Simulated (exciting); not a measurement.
# LaBi (Fm-3m) in exciting: reference runs, part 2 of 2

exciting sodium.

## 5. Equation of state, PBEsol, 34.66 Å³/atom (volume scaled by 0.98)

Contents of input.xml:

```xml
<input>
  <title>LaBi</title>
  <structure speciespath="./" tshift="false">
    <crystal scale="1">
      <basevect>0.000000000000 6.161393702757 6.161393702757</basevect>
      <basevect>6.161393702757 0.000000000000 6.161393702757</basevect>
      <basevect>6.161393702757 6.161393702757 0.000000000000</basevect>
    </crystal>
    <species speciesfile="Bi.xml" rmt="2.3">
      <atom coord="0.500000000000 0.500000000000 0.500000000000"/>
    </species>
    <species speciesfile="La.xml" rmt="2.3">
      <atom coord="0.000000000000 0.000000000000 0.000000000000"/>
    </species>
  </structure>
  <groundstate do="fromscratch" ngridk="7 7 7" rgkmax="9.5" gmaxvr="14" lmaxapw="10" lmaxmat="10" lmaxvr="8" xctype="GGA_PBE_SOL" stype="Fermi Dirac" swidth="0.00183747" nempty="16" ValenceRelativity="iora*" epsengy="1e-05" epspot="1e-05" maxscl="60" outputlevel="normal"/>
</input>
```

Launch:

```sh
$ OMP_NUM_THREADS=1 exciting_smp
```

Results (log left out):

| Item | Value |
| --- | --- |
| Free energy | -818254.8359 eV |
| Band gap on the k mesh | none (metal or under the smearing width) |
| All electrons inside the program's atomic spheres | Bi 79.94; La 53.25 (radii Bi 2.3, La 2.3 bohr) |

Caveat: the log's total energy holds no entropy term; the free energy is that total less TS from the occupations; spin-orbit coupling is left out, which moves the levels of the heavy elements.

## 6. Equation of state, PBEsol, 35.37 Å³/atom

input.xml, as its differences from that of step 5:

```diff
@@ -4,5 +4,5 @@
     <crystal scale="1">
-      <basevect>0.000000000000 6.161393702757 6.161393702757</basevect>
-      <basevect>6.161393702757 0.000000000000 6.161393702757</basevect>
-      <basevect>6.161393702757 6.161393702757 0.000000000000</basevect>
+      <basevect>0.000000000000 6.203026004084 6.203026004084</basevect>
+      <basevect>6.203026004084 0.000000000000 6.203026004084</basevect>
+      <basevect>6.203026004084 6.203026004084 0.000000000000</basevect>
     </crystal>
```

Potentials or basis: all-electron LAPW+lo, shipped species files, valence relativity iora*.

Launch:

```sh
$ OMP_NUM_THREADS=1 exciting_smp
```

The run converged. Its results:

| Quantity | Value |
| --- | --- |
| Free energy | -818254.8395 eV |
| Band gap on the k mesh | none (metal or under the smearing width) |
| All electrons inside the program's atomic spheres | Bi 79.93; La 53.24 (radii Bi 2.3, La 2.3 bohr) |

Caveat: the log's total energy holds no entropy term; the free energy is that total less TS from the occupations; spin-orbit coupling is left out, which moves the levels of the heavy elements.

## 7. Equation of state, PBEsol, 36.08 Å³/atom (volume scaled by 1.02)

input.xml, as its differences from that of step 6:

```diff
@@ -4,5 +4,5 @@
     <crystal scale="1">
-      <basevect>0.000000000000 6.203026004084 6.203026004084</basevect>
-      <basevect>6.203026004084 0.000000000000 6.203026004084</basevect>
-      <basevect>6.203026004084 6.203026004084 0.000000000000</basevect>
+      <basevect>0.000000000000 6.244106843644 6.244106843644</basevect>
+      <basevect>6.244106843644 0.000000000000 6.244106843644</basevect>
+      <basevect>6.244106843644 6.244106843644 0.000000000000</basevect>
     </crystal>
```

Launch:

```sh
$ OMP_NUM_THREADS=1 exciting_smp
```

It converged, with:

- Free energy: -818254.8343 eV
- Band gap on the k mesh: none (metal or under the smearing width)
- All electrons inside the program's atomic spheres: Bi 79.92; La 53.24 (radii Bi 2.3, La 2.3 bohr)

Caveat: the log's total energy holds no entropy term; the free energy is that total less TS from the occupations; spin-orbit coupling is left out, which moves the levels of the heavy elements.

## 8. Equation of state, PBEsol, 36.78 Å³/atom (volume scaled by 1.04)

input.xml, as its differences from that of step 7:

```diff
@@ -4,5 +4,5 @@
     <crystal scale="1">
-      <basevect>0.000000000000 6.244106843644 6.244106843644</basevect>
-      <basevect>6.244106843644 0.000000000000 6.244106843644</basevect>
-      <basevect>6.244106843644 6.244106843644 0.000000000000</basevect>
+      <basevect>0.000000000000 6.284654128104 6.284654128104</basevect>
+      <basevect>6.284654128104 0.000000000000 6.284654128104</basevect>
+      <basevect>6.284654128104 6.284654128104 0.000000000000</basevect>
     </crystal>
```

Launch:

```sh
$ OMP_NUM_THREADS=1 exciting_smp
```

It converged, with:

- Free energy: -818254.8201 eV
- Band gap on the k mesh: none (metal or under the smearing width)
- All electrons inside the program's atomic spheres: Bi 79.91; La 53.23 (radii Bi 2.3, La 2.3 bohr)

Caveat: the log's total energy holds no entropy term; the free energy is that total less TS from the occupations; spin-orbit coupling is left out, which moves the levels of the heavy elements.

## 9. Equation of state, PBEsol, 37.49 Å³/atom (volume scaled by 1.06)

input.xml, as its differences from that of step 8:

```diff
@@ -4,5 +4,5 @@
     <crystal scale="1">
-      <basevect>0.000000000000 6.284654128104 6.284654128104</basevect>
-      <basevect>6.284654128104 0.000000000000 6.284654128104</basevect>
-      <basevect>6.284654128104 6.284654128104 0.000000000000</basevect>
+      <basevect>0.000000000000 6.324684851581 6.324684851581</basevect>
+      <basevect>6.324684851581 0.000000000000 6.324684851581</basevect>
+      <basevect>6.324684851581 6.324684851581 0.000000000000</basevect>
     </crystal>
```

Potentials or basis: all-electron LAPW+lo, shipped species files, valence relativity iora*.

Launch:

```sh
$ OMP_NUM_THREADS=1 exciting_smp
```

Results (log left out):

- Free energy: -818254.7993 eV
- Band gap on the k mesh: none (metal or under the smearing width)
- All electrons inside the program's atomic spheres: Bi 79.91; La 53.22 (radii Bi 2.3, La 2.3 bohr)

Caveat: the log's total energy holds no entropy term; the free energy is that total less TS from the occupations; spin-orbit coupling is left out, which moves the levels of the heavy elements.

## 10. Equation of state, PBEsol

Potentials or basis: all-electron LAPW+lo, shipped species files, valence relativity iora*.

This step only gathers the single runs of the series.

What came out:

```yaml
Equilibrium_volume: 35.29 Å³/atom
Bulk_modulus: 53 GPa
Pressure_derivative_of_the_bulk_modulus: "4.8 (rough: it moves with the points fitted)"
```

Energy against volume, from the lowest point:
```
volume (Å³/atom)  energy (meV/atom)
          33.246              21.78
          33.954               8.89
          34.661               1.82
          35.368               0.00
          36.076               2.62
          36.783               9.71
          37.490              20.12
```

Caveat: spin-orbit coupling is left out, which moves the levels of the heavy elements.

## 11. Against experiment

Step 10. A measured bulk modulus of LaBi is 52 GPa (powder; “Tuning the electronic and the crystalline structure of LaBi by pressure”, 2016, arxiv:1607.03560); the calculated 53 GPa misses it by +1.8 %. The fit is for a static lattice scaled at fixed shape and fixed fractional positions.
